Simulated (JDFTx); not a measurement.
Wanted: the native input for a JDFTx 1.7.0 (patched build) run.

```
Task                                    : single point
Functional                              : PBE
Potentials or basis                     : PseudoDojo-SR-PBE-0.5-standard
Cutoff                                  : 925 eV
Density cutoff                          : 7401 eV
k mesh                                  : 8 × 8 × 8
Occupations                             : fermi-dirac, width 0.05 eV
Spin                                    : no spin polarisation
Bands                                   : 14
Density cutoff over wavefunction cutoff : 8
Max SCF steps                           : 100
SCF threshold on the energy             : 1e-09 Ha
Solver of the electrons                 : scf
Further solve for the empty bands       : yes
```

CaS (Oldhamite):

```
CELL_PARAMETERS angstrom
0.00000 2.84300 2.84300
2.84300 0.00000 2.84300
2.84300 2.84300 0.00000
ATOMIC_POSITIONS crystal
Ca 0.00000 0.00000 0.00000
S 0.50000 0.50000 0.50000
```

These files were run (other wordings do the same):

CaS.in

```
lattice \
    0.0000000000     5.3724913723     5.3724913723 \
    5.3724913723     0.0000000000     5.3724913723 \
    5.3724913723     5.3724913723     0.0000000000
coords-type Lattice
ion Ca     0.0000000000     0.0000000000     0.0000000000 1
ion S      0.5000000000     0.5000000000     0.5000000000 1

ion-species pseudo/Ca.upf
ion-species pseudo/S.upf
elec-cutoff 34 272
elec-ex-corr gga-PBE
kpoint-folding 8 8 8
elec-smearing Fermi 0.0018374661
elec-n-bands 14
electronic-SCF nIterations 100 energyDiffThreshold 1e-09
electronic-minimize nIterations 30 energyDiffThreshold 1e-7
converge-empty-states yes
forces-output-coords Cartesian

dump-name run.$VAR
dump End Ecomponents EigStats BandEigs Kpoints Forces Stress
```

Potentials or basis: PseudoDojo-SR-PBE-0.5-standard.

Run with:

```bash
$ jdftx -c 1 -i CaS.in -o CaS.out
```

It gave:

```yaml
Pressure: 0.7 GPa
Band_gap_on_the_k_mesh: 2.35 eV, indirect (least direct gap 3.16 eV)
```

Caveat: the empty levels aren't tightly converged.

Run time: 66 s on 1 thread of Arm Neoverse V2, on a shared host, peak memory 0.12 GiB.
